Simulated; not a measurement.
**How settings move the results for AgBr**

```xyz
2
Lattice="0.0000 2.8922 2.8922 2.8922 0.0000 2.8922 2.8922 2.8922 0.0000" Properties=species:S:1:pos:R:3 pbc="T T T"
Ag    0.0000    0.0000    0.0000
Br    2.8922    2.8922    2.8922
```

Atom numbers follow the list: Ag1, Br2.

The cell is the one relaxed in the Materials Project (mp-23231), not relaxed further here; entries there can be hypothetical.

The calculation used DFT, r2SCAN, PAW with the program's default frozen-core files, scalar-relativistic.

Settings: a Γ-centred 7×7×7 k mesh, Fermi–Dirac smearing of 0.02 eV, cutoff 500 eV, no spin polarisation; the PAW files were made with PBE, and the program remakes their frozen cores for this functional. One setting is then changed at a time.

| k mesh | free energy less the base's (meV/atom) | P (GPa) | gap on the mesh (eV) |
| --- | --- | --- | --- |
| 7×7×7 (base) | 0.0 | 0.01 | 1.362 |
| 2×2×2 | 417 | 5.96 | 1.203 |
| 4×4×4 | 8.4 | 0.21 | 1.289 |
| 5×5×5 | 1.5 | 0.05 | 1.427 |
| 10×10×10 | -0.1 | 0.01 | 1.293 |

Time and hardware: 5 timed runs behind this (inputs of 2 atoms) needed 4.1 to 30 s of wall time each (median 5.2 s), on one thread of Arm Neoverse N1 (where recorded). Some hosts were shared, so the times are rough. The program was a development build.
